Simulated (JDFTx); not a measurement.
Runs of JDFTx 1.7.0 (patched build) on GaP. It takes space group P6_3mc (No. 186, hexagonal). The conventional cell has a = 3.842 Å, b = 3.842 Å, c = 6.333 Å, α = 90.00°, β = 90.00°, γ = 120.00°. Around Ga (site symmetry 3m) lie 4 P at 2.36 to 2.37 Å. P (site symmetry 3m) has 4 Ga at 2.36 to 2.37 Å as nearest neighbours. Measurements of this composition are mostly on another form, of space group No. 216.

| task | level | potentials or basis | cell | k mesh | max SCF steps | SCF threshold on the energy | solver of the electrons | further solve for the empty bands | local potential set to -Z/r beyond | gap on the mesh (eV) | pressure (GPa) | relaxed volume (Å³/atom) |
| --- | --- | --- | --- | --- | --- | --- | --- | --- | --- | --- | --- | --- |
| relaxation of cell and atoms | LDA | PseudoDojo-SR-LDA-0.4.1-standard | relaxed | 6 × 6 × 3 | 100 | 1e-09 Ha | scf | no | - | (a) | 0.0 | 19.54 |
| relaxation of cell and atoms | RPBE | PseudoDojo-SR-PBE-0.5-standard with smoothed tails | relaxed | 6 × 6 × 3 | 100 | 1e-09 Ha | scf | no | 6 bohr | 1.33 | 0.0 | (b) |
| single point | PBEsol | PseudoDojo-SR-PBEsol-0.4.1-standard | as given | 8 × 8 × 4 | 100 | 1e-09 Ha | scf | yes | - | 1.27 | -0.5 | - |
| single point | BLYP | PseudoDojo-SR-PBE-0.5-standard | as given | 8 × 8 × 4 | 100 | 1e-09 Ha | scf | yes | - | 1.37 | (c) | - |

Alike in all rows: no spin polarisation; cutoff (eV) 1088; smearing fermi-dirac 0.05 eV.

**Question.** Fill in the values left out.

**Answer.** (a) 1.29; (b) 21.43; (c) 6.1.

Caveats: an odd mesh through Γ misses points on the zone boundary, where band edges often lie (some runs); the potentials were made for another functional, which shifts forces and pressure (some runs).

A k mesh can miss the band edges, and the runs leave out spin-orbit coupling on Ga.

Runs at the PBE level aren't shown here.

Wall times with 4 atoms in the input: PBEsol single point, 4.8 min; BLYP single point, 4.8 min; RPBE cell relaxation, 7.1 min; LDA cell relaxation, 7.1 min. They ran on one thread of various Arm Neoverse and Intel Xeon processors. Launch command: `jdftx -c 1 -i GaP.in -o GaP.out`. The times give a sense of scale, and aren't a controlled comparison. The hosts were shared, so the times are rough.
